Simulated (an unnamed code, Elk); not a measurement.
Files that Elk wrote for CdTe, in atomic units. All numbers below come from DFT, PBE, all-electron APW+lo, Dirac cores, scalar-relativistic bands in Elk 11.2.3 with local patches.

```xyz
4
Lattice="3.0653 -3.0946 0.0000 3.0653 3.0946 0.0000 0.0000 0.0000 6.0907" Properties=species:S:1:pos:R:3 pbc="T T T"
Cd    3.0653    1.3800    4.5680
Cd    3.0653   -1.3800    1.5227
Te    3.0653   -1.6472    4.5680
Te    3.0653    1.6472    1.5227
```

The cell is the one relaxed in the Materials Project (mp-1066480), not relaxed further here; entries there can be hypothetical.

Settings: a Γ-centred 7×7×5 k mesh, Fermi–Dirac smearing of 0.0272 eV, R·Kmax = 8 on the mean sphere radius, lmax = 10, no spin polarisation; the unnamed code's LAPW agrees with Elk's plain run of this crystal in finding no gap (where the two part, Elk's levels and gaps are left out).

EVALCORE.OUT

```
Species :    1 (Cd), atom :    1
 n =  1, l =  0, k =  1 :   -973.9232768    
 n =  2, l =  0, k =  1 :   -144.2955566    
 n =  2, l =  1, k =  1 :   -134.3077486    
 n =  2, l =  1, k =  2 :   -127.2344465    
 n =  3, l =  0, k =  1 :   -26.64788961    
 n =  3, l =  1, k =  1 :   -22.64593247    
 n =  3, l =  1, k =  2 :   -21.38263261    
 n =  3, l =  2, k =  2 :   -14.30295693    
 n =  3, l =  2, k =  3 :   -14.04623913    
 n =  4, l =  0, k =  1 :   -3.584718845    
Species :    1 (Cd), atom :    2
 n =  1, l =  0, k =  1 :   -973.9232768    
 n =  2, l =  0, k =  1 :   -144.2955566    
 n =  2, l =  1, k =  1 :   -134.3077486    
 n =  2, l =  1, k =  2 :   -127.2344465    
 n =  3, l =  0, k =  1 :   -26.64788961    
 n =  3, l =  1, k =  1 :   -22.64593247    
 n =  3, l =  1, k =  2 :   -21.38263261    
 n =  3, l =  2, k =  2 :   -14.30295693    
 n =  3, l =  2, k =  3 :   -14.04623913    
 n =  4, l =  0, k =  1 :   -3.584718845    
Species :    2 (Te), atom :    1
 n =  1, l =  0, k =  1 :   -1161.162025    
 n =  2, l =  0, k =  1 :   -177.6890061    
 n =  2, l =  1, k =  1 :   -166.4517271    
 n =  2, l =  1, k =  2 :   -156.3641964    
 n =  3, l =  0, k =  1 :   -35.05993325    
 n =  3, l =  1, k =  1 :   -30.44105950    
 n =  3, l =  1, k =  2 :   -28.56084459    
 n =  3, l =  2, k =  2 :   -20.41692323    
 n =  3, l =  2, k =  3 :   -20.02376321    
 n =  4, l =  0, k =  1 :   -5.657804024    
 n =  4, l =  1, k =  1 :   -4.070790587    
 n =  4, l =  1, k =  2 :   -3.713962291    
Species :    2 (Te), atom :    2
 n =  1, l =  0, k =  1 :   -1161.162025    
 n =  2, l =  0, k =  1 :   -177.6890061    
 n =  2, l =  1, k =  1 :   -166.4517271    
 n =  2, l =  1, k =  2 :   -156.3641964    
 n =  3, l =  0, k =  1 :   -35.05993325    
 n =  3, l =  1, k =  1 :   -30.44105950    
 n =  3, l =  1, k =  2 :   -28.56084459    
 n =  3, l =  2, k =  2 :   -20.41692323    
 n =  3, l =  2, k =  3 :   -20.02376321    
 n =  4, l =  0, k =  1 :   -5.657804024    
 n =  4, l =  1, k =  1 :   -4.070790587    
 n =  4, l =  1, k =  2 :   -3.713962291
```

LINENGY.OUT

```
Species : 1 (Cd), atom : 1
 APW functions :
  l = 0, energy derivative = 0 :   0.1500000000    
  l = 1, energy derivative = 0 :   0.1500000000    
  l = 2, energy derivative = 0 :   0.1500000000    
  l = 3, energy derivative = 0 :   0.1500000000    
  l = 4, energy derivative = 0 :   0.1500000000    
  l = 5, energy derivative = 0 :   0.1500000000    
  l = 6, energy derivative = 0 :   0.1500000000    
  l = 7, energy derivative = 0 :   0.1500000000    
  l = 8, energy derivative = 0 :   0.1500000000    
  l = 9, energy derivative = 0 :   0.1500000000    
  l = 10, energy derivative = 0 :   0.1500000000    
 local-orbital functions :
  l.o. = 1, l = 0, energy derivative = 0 :   0.1500000000    
  l.o. = 1, l = 0, energy derivative = 1 :   0.1500000000    
  l.o. = 2, l = 1, energy derivative = 0 :   0.1500000000    
  l.o. = 2, l = 1, energy derivative = 1 :   0.1500000000    
  l.o. = 3, l = 2, energy derivative = 0 :   0.1500000000    
  l.o. = 3, l = 2, energy derivative = 1 :   0.1500000000    
  l.o. = 4, l = 1, energy derivative = 0 :   0.1500000000    
  l.o. = 4, l = 1, energy derivative = 0 :   -2.153464835    
  l.o. = 5, l = 2, energy derivative = 0 :   0.1500000000    
  l.o. = 5, l = 2, energy derivative = 0 :  -0.1131759271    
Species : 1 (Cd), atom : 2
 APW functions :
  l = 0, energy derivative = 0 :   0.1500000000    
  l = 1, energy derivative = 0 :   0.1500000000    
  l = 2, energy derivative = 0 :   0.1500000000    
  l = 3, energy derivative = 0 :   0.1500000000    
  l = 4, energy derivative = 0 :   0.1500000000    
  l = 5, energy derivative = 0 :   0.1500000000    
  l = 6, energy derivative = 0 :   0.1500000000    
  l = 7, energy derivative = 0 :   0.1500000000    
  l = 8, energy derivative = 0 :   0.1500000000    
  l = 9, energy derivative = 0 :   0.1500000000    
  l = 10, energy derivative = 0 :   0.1500000000    
 local-orbital functions :
  l.o. = 1, l = 0, energy derivative = 0 :   0.1500000000    
  l.o. = 1, l = 0, energy derivative = 1 :   0.1500000000    
  l.o. = 2, l = 1, energy derivative = 0 :   0.1500000000    
  l.o. = 2, l = 1, energy derivative = 1 :   0.1500000000    
  l.o. = 3, l = 2, energy derivative = 0 :   0.1500000000    
  l.o. = 3, l = 2, energy derivative = 1 :   0.1500000000    
  l.o. = 4, l = 1, energy derivative = 0 :   0.1500000000    
  l.o. = 4, l = 1, energy derivative = 0 :   -2.153464835    
  l.o. = 5, l = 2, energy derivative = 0 :   0.1500000000    
  l.o. = 5, l = 2, energy derivative = 0 :  -0.1131759271    
Species : 2 (Te), atom : 1
 APW functions :
  l = 0, energy derivative = 0 :   0.1500000000    
  l = 1, energy derivative = 0 :   0.1500000000    
  l = 2, energy derivative = 0 :   0.1500000000    
  l = 3, energy derivative = 0 :   0.1500000000    
  l = 4, energy derivative = 0 :   0.1500000000    
  l = 5, energy derivative = 0 :   0.1500000000    
  l = 6, energy derivative = 0 :   0.1500000000    
  l = 7, energy derivative = 0 :   0.1500000000    
  l = 8, energy derivative = 0 :   0.1500000000    
  l = 9, energy derivative = 0 :   0.1500000000    
  l = 10, energy derivative = 0 :   0.1500000000    
 local-orbital functions :
  l.o. = 1, l = 0, energy derivative = 0 :   0.1500000000    
  l.o. = 1, l = 0, energy derivative = 1 :   0.1500000000    
  l.o. = 2, l = 1, energy derivative = 0 :   0.1500000000    
  l.o. = 2, l = 1, energy derivative = 1 :   0.1500000000    
  l.o. = 3, l = 2, energy derivative = 0 :   0.1500000000    
  l.o. = 3, l = 2, energy derivative = 1 :   0.1500000000    
  l.o. = 4, l = 2, energy derivative = 0 :   0.1500000000    
  l.o. = 4, l = 2, energy derivative = 0 :   -1.151325145    
  l.o. = 5, l = 0, energy derivative = 0 :   0.1500000000    
  l.o. = 5, l = 0, energy derivative = 0 :  -0.2751263699E-01
Species : 2 (Te), atom : 2
 APW functions :
  l = 0, energy derivative = 0 :   0.1500000000    
  l = 1, energy derivative = 0 :   0.1500000000    
  l = 2, energy derivative = 0 :   0.1500000000    
  l = 3, energy derivative = 0 :   0.1500000000    
  l = 4, energy derivative = 0 :   0.1500000000    
  l = 5, energy derivative = 0 :   0.1500000000    
  l = 6, energy derivative = 0 :   0.1500000000    
  l = 7, energy derivative = 0 :   0.1500000000    
  l = 8, energy derivative = 0 :   0.1500000000    
  l = 9, energy derivative = 0 :   0.1500000000    
  l = 10, energy derivative = 0 :   0.1500000000    
 local-orbital functions :
  l.o. = 1, l = 0, energy derivative = 0 :   0.1500000000    
  l.o. = 1, l = 0, energy derivative = 1 :   0.1500000000    
  l.o. = 2, l = 1, energy derivative = 0 :   0.1500000000    
  l.o. = 2, l = 1, energy derivative = 1 :   0.1500000000    
  l.o. = 3, l = 2, energy derivative = 0 :   0.1500000000    
  l.o. = 3, l = 2, energy derivative = 1 :   0.1500000000    
  l.o. = 4, l = 2, energy derivative = 0 :   0.1500000000    
  l.o. = 4, l = 2, energy derivative = 0 :   -1.151325145    
  l.o. = 5, l = 0, energy derivative = 0 :   0.1500000000    
  l.o. = 5, l = 0, energy derivative = 0 :  -0.2751263699E-01
```

Q: The reference level, the Fermi level, lies at 0.17680 Ha. How far below it, in eV, is the 1s level of the first atom?

A: 26506.6 eV.

Wall time with 4 atoms in the input: unnamed code, 1.7 min on one thread (processor not recorded). Time covers all that its run computed. Some hosts were shared with other jobs. The unnamed code was a development build.
